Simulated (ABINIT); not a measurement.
Here is an ABINIT 10.8.3 (patched build) calculation.

File run.abi:

```
# Datasets: ground state, then fixed potential
ndtset 2

# Pseudopotentials
pp_dirpath "./"
pseudos "Cu.GGA_PBE-JTH.xml, N.GGA_PBE-JTH.xml"

# Structure
acell 3.807 3.807 3.807 Angstrom
rprim
     1.0000000000     0.0000000000     0.0000000000
     0.0000000000     1.0000000000     0.0000000000
     0.0000000000     0.0000000000     1.0000000000
ntypat 2
znucl 29 7
natom 4
typat 1 1 1 2
xcart
     0.0000000000     0.0000000000     1.9035000000
     0.0000000000     1.9035000000     0.0000000000
     1.9035000000     0.0000000000     0.0000000000
     0.0000000000     0.0000000000     0.0000000000 Angstrom

# Plane-wave basis
ecut 26.0
pawecutdg 48.0

# Exchange and correlation
ixc -116133

# Bands and occupations
occopt 3
tsmear 0.00183747

# SCF cycle
nstep 100

# Output
iomode 3
prtwf 0
prteig 0
prtebands 0
enunit 1
prtden1 1

# Dataset 1
kptopt1 1
ngkpt1 7 7 7
nshiftk1 1
shiftk1 0.0 0.0 0.0
nband1 38
tolvrs1 1.0e-9

# Dataset 2: bands along G-X-M-G-R-X
iscf2 -2
getden2 1
nband2 44
nbdbuf2 4
tolwfr2 1.0e-11
kptopt2 -5
ndivsm2 6
prteig2 1
kptbounds2
     0.0000000000     0.0000000000     0.0000000000
     0.0000000000     0.5000000000     0.0000000000
     0.5000000000     0.5000000000     0.0000000000
     0.0000000000     0.0000000000     0.0000000000
     0.5000000000     0.5000000000     0.5000000000
     0.0000000000     0.5000000000     0.0000000000
```

Potentials or basis: JTH PAW PBE v2.0.

Launch:

```sh
$ abinit run.abi > log 2>&1
```

(1) Estimate the pressure.

(2) What does it give for the band gap along the path?

Results:

(1) -3.7 GPa.

(2) 0.12 eV, indirect (least direct gap 0.71 eV).

Caveat: the PAW data sets were made with another functional, which shifts forces and pressure a little.

Time and hardware: the PBEsol band structure behind this (4 atoms in its input) took 2.3 min of wall time on one thread of Intel Xeon 6975P-C (Granite Rapids). The host was shared with other jobs.
